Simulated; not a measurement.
# AlP: the cost of one run

Computed with an electronic-structure code (DFT PBEsol, scalar-relativistic, plane waves, PAW, unless a step's input says otherwise).

2 further runs of the same task are left out: 1 that didn't finish, 1 set aside as unsound or not needed.

### Step 1. The starting structure

Symmetry: P6_3mc, No. 186, hexagonal system. The conventional cell has a = 3.862 Å, b = 3.862 Å, c = 6.340 Å, α = 90.00°, β = 90.00°, γ = 120.00°. Al (site symmetry 3m) is surrounded by 4 P at 2.37 to 2.38 Å. P (site symmetry 3m) has 4 Al at 2.37 to 2.38 Å as nearest neighbours.

Coordinates:

```
Al P
1.0
     3.86169    0.00000    0.00000
    -1.93084    3.34432    0.00000
     0.00000    0.00000    6.33963
Al P
2 2
Direct
  0.33333 0.66667 0.00009
  0.66667 0.33333 0.50009
  0.33333 0.66667 0.37491
  0.66667 0.33333 0.87491
```

It goes back to an entry of the Materials Project, which need not be the stable form.

This cell was relaxed beforehand with the same method: volume 20.47 Å³/atom, gap on the mesh 1.83 eV.

### Step 2. Tight relaxation for the response runs

The response runs start from a cell at rest, found with their own mesh and filling of the bands.

The input, input.yaml:

```yaml
crystal:
  lattice:
    - [3.861687287, 0.0, 0.0]
    - [-1.9308436435, 3.344319292, 0.0]
    - [0.0, 0.0, 6.3396303512]
  atoms:
    - { symbol: Al, position: [0.3333333333, 0.6666666667, 8.68807e-05] }
    - { symbol: Al, position: [0.6666666667, 0.3333333333, 0.5000868807] }
    - { symbol: P, position: [0.3333333333, 0.6666666667, 0.3749131193] }
    - { symbol: P, position: [0.6666666667, 0.3333333333, 0.8749131193] }
basis:
  ecutwfc: 420
kpoints:
  mp_grid: { grid: [12, 12, 4] }
hamiltonian:
  xc: pbesol
scf:
  occupations: { method: fixed }
output:
  forces: true
  stress: true
  eigenvalues: true
relax:
  adjacent_minimum: "off"
  f_tol: 0.001
  max_steps: 60
  cell: { stress_tol: 0.01 }
```

Command:

```console
$ dft run input.yaml --threads 1 --pin off --max-ram 3072MiB --backend cpu --events-out ev --progress --plain --runs-dir out
```

**Question.** How long does this run take on 1 thread of AMD EPYC 7R43 (Zen 3), shared host, and how much memory does it need?

About 13 s, with a peak of 0.43 GiB.
